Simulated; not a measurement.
The cell is COD entry 1523503, as deposited and not checked against the literature; nothing was relaxed. The listed cell was then made from it by scaling, straining or moving an atom.

An input for ZrOs: DFT, PBE, PAW with the program's default frozen-core files, scalar-relativistic.

Command: `dft run input.yaml --threads 1 --pin off --max-ram 2048MiB --backend cpu --events-out ev --progress --plain --runs-dir out` The run took 2.8 s on 1 thread of Intel(R) Xeon(R) 6975P-C (Granite Rapids), on a shared host, peak memory 0.46 GiB.

```yaml
crystal:
  lattice:
    - [3.2355785355, 0.0, 0.0]
    - [0.0, 3.2355785355, 0.0]
    - [0.0, 0.0, 3.2355785355]
  atoms:
    - { symbol: Zr, position: [0.5, 0.5, 0.5] }
    - { symbol: Os, position: [0.0, 0.0, 0.0] }
kpoints:
  mp_grid: { grid: [13, 13, 13] }
scf:
  occupations: { method: fermi_dirac, width: 0.03 }
hamiltonian:
  xc: pbe
  pseudopotentials: { kind: paw }
output:
  forces: true
  stress: true
  eigenvalues: true
  efg: { contact_densities: true }
```

Set-up and iterations as logged by the program (the results part is left out, to be predicted):

```
Engine: dft
Pseudopotentials: kind: paw
Pseudopotential: Zr, paw, valence charge 12, recommended cutoff 420 eV (normal)
Pseudopotential: Os, paw, valence charge 16, recommended cutoff 420 eV (normal)
Functional definition: PBE
  parameter kappa = 0.804
  parameter beta = 0.06672455060314922
  exchange = pbe_x(kappa = kappa, mu = beta*pi^2/3)
  correlation = pbe_c(beta = beta)
Crystal: 2 atoms, lattice volume = 33.873 Å³
Basis set: ecut = 420 eV, 691 PW (Γ), exchange–correlation on 48×48×48 points (8 copies of the dense FFT grid, shifted against one another)
Bands: 18, of which v1, the nominal top of the filled ones, is band 14 counted from 1 (13 counted from 0)
Symmetry: 48 space group operations
Space group: Pm-3m (ITA 221), of the structure as read, at distance tolerance 3.2e-5 Å
k-points: 84 of 2197
Non-local potential: Zr, projectors of the file, l = 0: 3, l = 1: 2, l = 2: 2, l = 3: 2
Non-local potential: Os, projectors of the file, l = 0: 3, l = 1: 2, l = 2: 2, l = 3: 1
PAW form: soft (Blöchl's): semilocal exchange-correlation on the pseudo side does not see the compensation charge
PAW one-centre angular grid: Zr, 590 points (default); XC on 64 Gauss nodes
PAW one-centre angular grid: Os, 590 points (default); XC on 64 Gauss nodes
Initial density: superposition of atomic densities (neutral atoms: chi_scale 0, normalization atom), corrected by the library's trained network
Initial wavefunctions: pseudopotential atomic-orbital guess
Functional: x = pbe(κ = 0.804, μ = 0.2195149727645171), c = pbe(β = 0.06672455060314922)
SCF iter   1: F=—  HF=-15569.423572 eV  |F-HF|=—  |Δ(HF+E_count)|=         —  Δρ=2.50e-3  dr2=1.99e-3  ethr=1.77e-3  ⟨swp⟩=4.4  Hψ=6226  notcnv=0
SCF iter   2: F=—  HF=-15569.424128 eV  |F-HF|=—  |Δ(HF+E_count)|=   5.57e-4  Δρ=1.49e-3  dr2=8.55e-4  ethr=7.09e-6  ⟨swp⟩=2.1  Hψ=2614  notcnv=0
SCF iter   3: F=—  HF=-15569.424062 eV  |F-HF|=—  |Δ(HF+E_count)|=   6.64e-5  Δρ=1.52e-4  dr2=1.08e-5  ethr=3.05e-6  ⟨swp⟩=2.8  Hψ=2020  notcnv=0
SCF iter   4: F=—  HF=-15569.424063 eV  |F-HF|=—  |Δ(HF+E_count)|=   1.55e-6  Δρ=3.70e-5  dr2=3.95e-7  ethr=3.85e-8  ⟨swp⟩=2.0  Hψ=1881  notcnv=0
iter 5 did not close the SCF: its close was put off for the readings that it lacked (scf_convergence_deferred on its scf_iter line)
SCF iter   5: F=-15569.424063 eV  HF=-15569.424063 eV  |F-HF|=6.00e-11  |Δ(HF+E_count)|=   1.54e-9  Δρ=4.52e-6  dr2=3.66e-9  ethr=1.41e-9  ⟨swp⟩=2.3  Hψ=2402  notcnv=0
SCF iter   6: F=-15569.424063 eV  HF=-15569.424063 eV  |F-HF|=5.46e-12  |Δ(HF+E_count)|=  8.88e-10  Δρ=6.79e-7  dr2=7.19e-11  ethr=1.31e-11  ⟨swp⟩=1.8  Hψ=4486  notcnv=0
```

(1) What pressure will this run report?

## Answers

(1) 9.81 GPa (positive in compression).
